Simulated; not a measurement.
# Relativity in GdRh

```yaml
crystal:
  lattice:
    - [3.43500, 0.00000, 0.00000]
    - [0.00000, 3.43500, 0.00000]
    - [0.00000, 0.00000, 3.43500]
  atoms:
    - { symbol: Gd, position: [0.00000, 0.00000, 0.00000] }
    - { symbol: Rh, position: [0.50000, 0.50000, 0.50000] }
```

Atom numbers follow the list: Gd1, Rh2.

The cell is COD entry 1523669, as deposited and not checked against the literature; nothing was relaxed.

Semilocal functionals without a Hubbard term describe localised f shells poorly; where the shell is localised, the real material differs.

The magnetic state is the one reached from the start moments; no search over orders was made, so it needn't be the ground state.

One fixed cell is solved with PBE by full-potential LAPW under different relativistic treatments. Pressure is positive in compression.

Sampling and basis: a Γ-centred 10×10×10 k mesh, Fermi–Dirac smearing of 0.05 eV, basis error target 1 meV/atom, spin-polarised from start moments Gd1 7 μB.

Task: Order the settings by the pressure that they give at this fixed cell, lowest first.
A. non-relativistic
B. scalar-relativistic
C. with spin–orbit coupling

Result: C (2.55 GPa), B (2.66 GPa), A (8.31 GPa).

```json
{"setting": "scalar-relativistic", "P (GPa)": "2.66", "lowest level at Γ above −25 eV, from the valence-band top or, without a gap, the Fermi level (eV)": "-21.85"}
{"setting": "non-relativistic", "P (GPa)": "8.31", "lowest level at Γ above −25 eV, from the valence-band top or, without a gap, the Fermi level (eV)": "-19.06"}
{"setting": "with spin–orbit coupling", "P (GPa)": "2.55", "lowest level at Γ above −25 eV, from the valence-band top or, without a gap, the Fermi level (eV)": "-24.40"}
```

Cost: 3 timed runs behind this (inputs of 2 atoms) took 1.9 to 16 min of wall time each, on one thread of Arm Neoverse V1 (where recorded). Some hosts were shared, and the program was a development build.
